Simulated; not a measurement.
What a change of settings does to a run on ZrPt

The cell is the one relaxed in the Materials Project (mp-11554), not relaxed further here; entries there can be hypothetical.

First run: DFT, PBE, all-electron LAPW, scalar-relativistic.

Command: `dft run input.yaml --threads 1 --pin off --max-ram 2048MiB --backend cpu --events-out ev --progress --plain --runs-dir out` The run took 6.9 s on 1 thread of Arm Neoverse V1, on a shared host, peak memory 0.27 GiB.

```yaml
crystal:
  lattice:
    - [3.360111, 0.0, 0.0]
    - [0.0, 3.360111, 0.0]
    - [0.0, 0.0, 3.360111]
  atoms:
    - { symbol: Zr, position: [0.5, 0.5, 0.5] }
    - { symbol: Pt, position: [0.0, 0.0, 0.0] }
kpoints:
  mp_grid: { grid: [5, 5, 5] }
scf:
  occupations: { method: fermi_dirac, width: 0.05 }
hamiltonian:
  xc: pbe
  pseudopotentials: { kind: all_electron, lapw: { basis_error: 0.001 } }
output:
  forces: true
  stress: true
  eigenvalues: true
```

Result: converged; pressure 0.29 GPa; no gap on the k mesh; 11 SCF iterations.

Spin–orbit coupling is left out, though it moves levels of the heavy atoms by tenths of an eV or more.

The input is then changed:

```diff
@@ -8,7 +8,7 @@
     - { symbol: Pt, position: [0.0, 0.0, 0.0] }
 kpoints:
-  mp_grid: { grid: [5, 5, 5] }
+  mp_grid: { grid: [5, 5, 5], shift: [0.5, 0.5, 0.5] }
 scf:
-  occupations: { method: fermi_dirac, width: 0.05 }
+  occupations: { method: tetrahedron_uncorrected }
 hamiltonian:
   xc: pbe
```

Problem. Predict the outcome of the changed run.

Solution. It converged; energy at zero smearing +46.9 meV/atom from the first run; pressure -0.09 GPa; no gap on the k mesh; 11 SCF iterations.

The results part of its log:

```
SCF 1 converged in 11 iterations: F = -598886.116914 eV  dr2 = 2.39e-8
SCF converged after 11 iterations
Free energy (F): -598886.116914 eV
Harris-Foulkes:  -598886.116914 eV  (|F-HF|=6.40e-9)
Internal energy: -598886.104330 eV  (E = F + TS)
E sigma→0 (E₀):  -598886.116914 eV
Entropy (-TS):   -0.012584 eV (-6.292 meV/atom)
Fermi energy:    21.507837 eV
--- Per-component energies (eV) ---
  E_band       = -6866.596162
  E_kinetic    = 670041.172541
  E_xc         = -12804.795375
  E_electrostatic = -1256122.481495  (all electrons and nuclei)
  E_smearing   = -0.012584  (= −TS)
  E_closure    = 0.000000  (closes the sum)
  E_atoms      = -598871.029371  (free atoms, spherical and without spin; not in F)
  Σ components = -598886.116914   (vs F -598886.116914, Δ=0.00e0)
  Basis errors (estimates in eV, not in F): energy 2.4e-4 per atom: plane waves 2.1e-4 (1.1e-4 summed), levels above the bands 0.0e0, relativity 5.4e-8, radial functions 3.1e-5, core shells 6.5e-7; eigenvalues (radial functions only) 2.3e-6; not estimated: angular momenta, meshes, grids; target (lapw.basis_error) 1.0e-3; muffin-tin radii Zr 1.401 Å, Pt 1.509 Å
--- Forces (eV/Å), atoms counted from 1 ---
  atom   1  Zr     0.00000000    -0.00000000     0.00000000
  atom   2  Pt    -0.00000000     0.00000000     0.00000000
  max |Σ_I F_I| component: 1.25e-30 eV/Å
--- Stress (GPa, compression-positive) ---
       -0.090701       0.000000       0.000000
        0.000000      -0.090701       0.000000
        0.000000       0.000000      -0.090701
  P = ⅓ Tr σ = -0.0907 GPa (-0.907 kbar)
--- Band table (eV; the first three rows and the last of 10) ---
  k-point 0: bands = ["-290.8303", "-290.8303", "-290.8303", "-281.9929", "-281.9929", "-281.9929", "-281.9794", "-281.9794", "-147.9930", "-147.9930", "-147.9873", "-147.9873", "-147.9873", "-77.1740", "-45.7322", "-45.7220", "-45.7220", "-45.7220", "-45.7142", "-45.7142", "-45.7142", "-31.3820", "-31.3807", "-31.3807", "-27.9169", "-5.8246", "-5.8124", "-5.8124", "13.9956", "16.3906", "16.3906", "18.2517", "18.2517", "18.5700", "22.2279", "22.2279", "23.4552", "24.6396", "24.6396", "28.9783", "28.9833", "28.9833", "35.7349"]
  k-point 1: bands = ["-290.8303", "-290.8303", "-290.8303", "-281.9929", "-281.9929", "-281.9929", "-281.9794", "-281.9794", "-147.9930", "-147.9930", "-147.9873", "-147.9873", "-147.9873", "-77.1737", "-45.7322", "-45.7220", "-45.7220", "-45.7220", "-45.7143", "-45.7142", "-45.7142", "-31.3985", "-31.3797", "-31.3793", "-27.8986", "-6.0180", "-5.8025", "-5.8017", "15.2220", "16.8416", "17.1527", "18.0859", "18.0930", "18.5440", "21.4701", "21.8078", "22.7789", "22.8697", "24.6063", "26.5367", "31.1352", "32.3000", "35.3510"]
  k-point 2: bands = ["-290.8303", "-290.8303", "-290.8303", "-281.9929", "-281.9929", "-281.9929", "-281.9794", "-281.9794", "-147.9930", "-147.9930", "-147.9873", "-147.9873", "-147.9873", "-77.1735", "-45.7322", "-45.7220", "-45.7220", "-45.7220", "-45.7143", "-45.7142", "-45.7142", "-31.4091", "-31.3787", "-31.3785", "-27.8873", "-6.1383", "-5.7951", "-5.7920", "16.3313", "17.2226", "17.2396", "17.9881", "18.4471", "18.8544", "20.2019", "20.9118", "22.0464", "23.0436", "24.4530", "26.2016", "32.5913", "33.7287", "34.1021"]
  k-point 9: bands = ["-290.8303", "-290.8303", "-290.8303", "-281.9929", "-281.9929", "-281.9929", "-281.9794", "-281.9794", "-147.9930", "-147.9930", "-147.9873", "-147.9873", "-147.9873", "-77.1726", "-45.7323", "-45.7220", "-45.7220", "-45.7220", "-45.7143", "-45.7143", "-45.7143", "-31.4000", "-31.4000", "-31.4000", "-27.8472", "-6.0628", "-6.0628", "-6.0628", "17.4050", "17.4050", "17.4050", "19.1488", "19.1488", "19.1488", "19.7495", "19.7495", "23.4654", "25.8186", "25.8186", "30.0508", "30.0508", "30.0508", "31.2949"]
```
